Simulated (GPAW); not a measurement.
ZnS (Wurtzite-2H):

```
CELL_PARAMETERS angstrom
3.81100 0.00000 0.00000
-1.90550 3.30042 0.00000
0.00000 0.00000 6.23400
ATOMIC_POSITIONS crystal
Zn 0.66667 0.33333 0.50000
Zn 0.33333 0.66667 0.00000
S 0.66667 0.33333 0.88500
S 0.33333 0.66667 0.38500
```

```yaml
Program: GPAW 26.7.0
Task: relaxation of cell and atoms
Functional: PBE
Dispersion: D3(BJ)
Potentials_or_basis: GPAW PAW data sets (gpaw-data 1.2.1)
Cutoff: 600 eV
Basis: pw
k_mesh: 6 × 6 × 3
Occupations: fermi-dirac, width 0.05 eV
Spin: no spin polarisation
```

At the start: pressure -0.4 GPa; volume 19.60 Å³/atom.

**Question.** Where does the relaxation end?

**Answer.** Over 8 steps the energy falls by 5.9 meV/atom and the volume is 19.45 Å³/atom (-0.8 %); space group P6_3mc (No. 186, to 0.05 Å).

Step by step:
```csv
step,energy change (eV),largest force (eV/Å),pressure (GPa),volume (Å³)
1,0.0000,0.3327,-0.39,78.41
2,-0.0065,0.2853,-0.40,78.37
3,-0.0215,0.0507,-0.24,78.09
4,-0.0222,0.0155,-0.26,78.11
5,-0.0223,0.0138,-0.23,78.08
6,-0.0233,0.0055,0.19,77.63
7,-0.0233,0.0057,0.18,77.64
8,-0.0236,0.0014,0.01,77.81
```

Final structure:
```xyz
4
Lattice="3.7955 0.0000 0.0000 -1.8978 3.2870 0.0000 0.0000 0.0000 6.2365" Properties=species:S:1:pos:R:3 pbc="T T T"
Zn    1.8978    1.0957    3.1531
Zn    0.0000    2.1913    0.0349
S     1.8978    1.0957    5.4845
S     0.0000    2.1913    2.3662
```

Caveat: the real-space grid changes only in steps as the cell moves.

Timing: the PBE+D3(BJ) cell relaxation behind this (4 atoms in its input) needed 3.3 min of wall time on one thread of Arm Neoverse V1. The host was shared with other jobs.
